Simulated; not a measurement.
This script for a small convex hull of the In-Au system with the program through its Python package holds a mistake.

`hull.py`
```python
"""Convex hull of a few In-Au phases, after relaxing atoms and volume at fixed cell shape."""

from collections import Counter
import warnings

import dft as az
from ase import Atoms
import numpy as np

FUNCTIONAL = "lda"
CUTOFF = 550
K_SPACING = 0.3
SMEARING = "cold"
SIGMA = 0.1


def solve(name, crystal):
    calc = (
        crystal.calculation()
        .functional(FUNCTIONAL)
        .basis(CUTOFF)
        .kpoints(spacing=K_SPACING)
        .occupations(SMEARING, width=SIGMA)
    )
    calc = calc.relax(force_tolerance=0.03, max_steps=30, fix_cell=["shape"])
    return calc.run(threads=1, backend="cpu")


def counts(outcome):
    return Counter(site.symbol for site in outcome.lattice.sites)

def formation_energy(outcome, mu):
    n = counts(outcome)
    return (outcome.report["energy_sigma0_ev"] - sum(k * mu[element] for element, k in n.items())) / sum(n.values())

warnings.simplefilter("ignore", az.DeckWarning)

phases = {}
atoms = Atoms(
    ["In", "In", "Au"],
    scaled_positions=[
        (0.25, 0.25, 0.25),
        (0.75, 0.75, 0.75),
        (0.0, 0.0, 0.0),
    ],
    cell=[
        (0.0, 3.251, 3.251),
        (3.251, 0.0, 3.251),
        (3.251, 3.251, 0.0),
    ],
    pbc=True,
)
in2au_fm_3m = az.Crystal.from_ase(atoms)
phases["In2Au Fm-3m"] = in2au_fm_3m
inau3_p_6m2 = (
    az.Lattice.from_parameters(3.16059, 3.16059, 9.057575, alpha=90, beta=90, gamma=120)
    .space_group(187)
    .atom("In", (2 / 3, 1 / 3, 0.0))
    .atom("Au", (2 / 3, 1 / 3, 0.5))
    .atom("Au", (1 / 3, 2 / 3, 0.248395))
)
phases["InAu3 P-6m2"] = inau3_p_6m2
atoms = Atoms(
    ["In"],
    scaled_positions=[
        (0.0, 0.0, 0.0),
    ],
    cell=[
        (-1.62547, 1.62547, 2.4737),
        (1.62547, -1.62547, 2.4737),
        (1.62547, 1.62547, -2.4737),
    ],
    pbc=True,
)
in_cell = az.Crystal.from_ase(atoms)
phases["In"] = in_cell
au = (
    az.Lattice.from_parameters(2.877925, 2.877925, 2.877925, alpha=60.0, beta=60.0, gamma=60.0)
    .atom("Au", (0.0, 0.0, 0.0))
)
phases["Au"] = au

done = {name: solve(name, crystal) for name, crystal in phases.items()}

# chemical potentials of the elements at zero temperature
references = {"In": "In", "Au": "Au"}
mu = {element: done[name].report()["energy_sigma0_ev"] / len(done[name].lattice.sites) for element, name in references.items()}
points = sorted((counts(o)["Au"] / len(o.lattice.sites), formation_energy(o, mu), name) for name, o in done.items())

# lower hull by a monotone chain
hull = []
for x, e, _ in points:
    while len(hull) > 1 and (hull[-1][0] - hull[-2][0]) * (e - hull[-2][1]) - (hull[-1][1] - hull[-2][1]) * (x - hull[-2][0]) <= 0:
        hull.pop()
    hull.append((x, e))
rows = [(name, x, e, e - np.interp(x, *zip(*hull))) for x, e, name in points]
print("     phase       x(Au)  E_form (eV/atom)  above hull (eV/atom)")
for row in rows:
    print(f"{str(row[0]):>10}  {row[1]:10.3f}  {row[2]:16.4f}  {row[3]:20.4f}")
print("on the hull of these phases:", ", ".join(row[0] for row in rows if row[3] < 1e-6))
```

```console
$ python hull.py
Traceback (most recent call last):
  File "hull.py", line 87, in <module>
    mu = {element: done[name].report()["energy_sigma0_ev"] / len(done[name].lattice.sites) for element, name in references.items()}
                   ~~~~~~~~~~~~~~~~~^^
TypeError: 'dict' object is not callable
$ echo $?
1
```

Find the fault and give the corrected script.

The fault: report is a dict, not a method. The correction:

```diff
--- before
+++ after
@@ -86,3 +86,3 @@
 references = {"In": "In", "Au": "Au"}
-mu = {element: done[name].report()["energy_sigma0_ev"] / len(done[name].lattice.sites) for element, name in references.items()}
+mu = {element: done[name].report["energy_sigma0_ev"] / len(done[name].lattice.sites) for element, name in references.items()}
 points = sorted((counts(o)["Au"] / len(o.lattice.sites), formation_energy(o, mu), name) for name, o in done.items())
```

With that change:

```console
$ python hull.py
     phase       x(Au)  E_form (eV/atom)  above hull (eV/atom)
        In       0.000            0.0000                0.0000
In2Au Fm-3m       0.333           -0.2653                0.0000
InAu3 P-6m2       0.750            0.0028                0.1023
        Au       1.000            0.0000                0.0000
on the hull of these phases: In, In2Au Fm-3m, Au
```

Reading the output:
- For the metals among these phases the mesh is modest: differences between phases can be off by up to 40 meV an atom.
- Atoms and volume are relaxed with the cell's shape held, which in cells of lower than cubic symmetry can hide stresses and shift volumes.
- Spin-orbit coupling, which matters for elements this heavy, is left out.
- The cells come from databases of deposited and of computed structures, and not all need be stable phases.
- Differences under about 40 meV an atom lie within the error of mesh and functional, so such verdicts may flip; only the cells listed enter the hull.
- It ran for 53 s on 1 thread of Arm Neoverse V1, on a shared host, peak memory 0.45 GiB.
